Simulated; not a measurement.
Input of a run:

Contents of input.yaml:

```yaml
crystal:
  lattice:
    - [7.051, 0.0, 0.0]
    - [-3.5255, 6.1063451221, 0.0]
    - [0.0, 0.0, 5.985]
  atoms:
    - { symbol: Rb, position: [0.668072, 0.338564, 0.25518] }
    - { symbol: Rb, position: [0.324377, 0.664466, 0.751299] }
    - { symbol: V, position: [-0.00255, 0.003034, 0.499495], spin: 2.0 }
    - { symbol: V, position: [0.005692, 0.008688, -0.003607], spin: 2.0 }
    - { symbol: Cl, position: [0.338807, 0.165439, 0.748206] }
    - { symbol: Cl, position: [0.159625, 0.830824, 0.254399] }
    - { symbol: Cl, position: [0.83691, 0.670934, 0.752297] }
    - { symbol: Cl, position: [0.670476, 0.842836, 0.246641] }
    - { symbol: Cl, position: [0.830589, 0.161064, 0.743581] }
    - { symbol: Cl, position: [0.155396, 0.331132, 0.236205] }
hamiltonian:
  xc: pbe
  pseudopotentials: { kind: paw }
magnetization:
  spin_polarized: true
kpoints:
  mp_grid: { grid: [5, 5, 5] }
scf:
  occupations: { method: fermi_dirac, width: 0.05 }
output:
  forces: true
  stress: true
  eigenvalues: true
  write_density: true
  write_potential: true
  elf: true
  volumetric_format: npy
```

Potentials or basis: built-in PAW.

Command:

```bash
$ dft run input.yaml --threads 4 --pin off --max-ram 11264MiB --backend cpu --events-out ev --progress --plain --runs-dir out
```

Task: Estimate the pressure.

Result: -0.6 GPa.

Task: Estimate the site moments.

Result: Rb -0.00; V +2.28, -2.26; Cl -0.00, +0.00, -0.01 μB.

Task: What does it give for the net moment?

Result: 0.00 μB per cell.

Task: Estimate the band gap on the k mesh.

Result: 1.49 eV, indirect (least direct gap 1.52 eV).

Forces in eV/Å, atoms in the order of the input:
```
Rb  -0.044 -0.012 -0.022
Rb   0.051  0.019 -0.010
V    0.215 -0.085 -0.065
V   -0.039 -0.420 -0.070
Cl  -0.639 -0.235 -0.042
Cl  -0.450  0.387 -0.090
Cl  -0.038  0.558 -0.053
Cl   0.432  0.184 -0.004
Cl   0.380 -0.105  0.080
Cl   0.134 -0.291  0.276
```

Caveat: odd divisions of the mesh miss points on the zone boundary, where band edges often lie, so the gap on the mesh can be too wide; the starting moments weren't kept. A k mesh can miss the band edges.

The PBE single point behind this (10 atoms in its input) took 2.5 min (wall time) on 4 threads of Arm Neoverse V1, with a peak memory of 2 GiB. The host was shared with other jobs. The program was a development build.
